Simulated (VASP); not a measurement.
**Cu3N in VASP 6.6.1, single-point calculation**

INCAR

```
ENCUT = 520
NSW = 0
PREC = Accurate
LCHARG = .FALSE.
ISPIN = 2
NELM = 120
IBRION = -1
EDIFF = 1E-7
ISMEAR = -1
NBANDS = 27
LWAVE = .FALSE.
GGA = RP
LREAL = .FALSE.
LASPH = .TRUE.
SIGMA = 0.02
MAGMOM = 3 3 -3 3
ISIF = 2
```

KPOINTS

```
KPOINTS created by Atomic Simulation Environment
0
Gamma
6 6 6
0 0 0
```

POSCAR

```
Cu N
 1.0000000000000000
     4.0087746093999996    0.0000000000000000    0.0000000000000000
     0.0000000000000000    4.0087746093999996    0.0000000000000000
     0.0000000000000000    0.0000000000000000    4.0087746093999996
 Cu  N
   3   1
Cartesian
  2.0043873047000003  0.0000000000000000  0.0000000000000000
  0.0000000000000000  2.0043873047000003  0.0000000000000000
  0.0000000000000000  0.0000000000000000  2.0043873047000003
  0.0000000000000000  0.0000000000000000  0.0000000000000000
```

The recommended PBE PAW datasets give the neutral cell 38 valence electrons.

Command

```
mpirun -np 1 vasp_std
```

OSZICAR

```
N       E                     dE             d eps       ncg     rms          rms(c)
DAV:   1     0.299162263939E+03    0.29916E+03   -0.17195E+04  4328   0.210E+03
DAV:   2     0.229371282450E+02   -0.27623E+03   -0.26387E+03  4344   0.361E+02
DAV:   3    -0.115737049197E+02   -0.34511E+02   -0.32759E+02  5987   0.154E+02
DAV:   4    -0.131114003856E+02   -0.15377E+01   -0.15163E+01  5995   0.342E+01
DAV:   5    -0.131307233065E+02   -0.19323E-01   -0.19310E-01  5752   0.375E+00    0.329E+01
DAV:   6    -0.194862041735E+02   -0.63555E+01   -0.52499E+01  5233   0.146E+02    0.130E+01
DAV:   7    -0.163402524821E+02    0.31460E+01   -0.14569E+01  5257   0.911E+01    0.254E+00
DAV:   8    -0.164586475488E+02   -0.11840E+00   -0.11708E+00  4945   0.854E+00    0.124E+00
DAV:   9    -0.164493236550E+02    0.93239E-02   -0.53900E-02  6663   0.605E+00    0.643E-01
DAV:  10    -0.164481146447E+02    0.12090E-02   -0.15671E-02  6127   0.613E+00    0.321E-01
DAV:  11    -0.164473409688E+02    0.77368E-03   -0.42004E-03  5865   0.355E+00    0.153E-01
DAV:  12    -0.164474961592E+02   -0.15519E-03   -0.22874E-03  6646   0.928E-01    0.829E-02
DAV:  13    -0.164475447913E+02   -0.48632E-04   -0.26598E-04  5172   0.181E-01    0.611E-02
DAV:  14    -0.164475492610E+02   -0.44698E-05   -0.14750E-04  6042   0.180E-01    0.160E-02
DAV:  15    -0.164475562795E+02   -0.70184E-05   -0.21063E-05  5762   0.811E-02    0.912E-03
DAV:  16    -0.164475589562E+02   -0.26768E-05   -0.60248E-06  5356   0.208E-02    0.396E-03
DAV:  17    -0.164475605172E+02   -0.15609E-05   -0.36413E-06  5076   0.261E-02    0.218E-03
DAV:  18    -0.164475606604E+02   -0.14327E-06   -0.38302E-07  4622   0.144E-02    0.401E-04
DAV:  19    -0.164475607091E+02   -0.48695E-07   -0.59306E-08  3282   0.237E-03
   1 F= -.16447561E+02 E0= -.16447561E+02  d E =-.255611E-08  mag=    -0.0000
```

It converged. Results: pressure -8.0 GPa; magnetic moment of the cell 0.00 μB.

On sound settings PBE gives a gap of 0.62 eV on its mesh and a pressure of -11.2 GPa for the intended cell.

The run took about 2 min on one core of a shared host (Intel Xeon Platinum 8488C) and held 0.25 GiB at most.
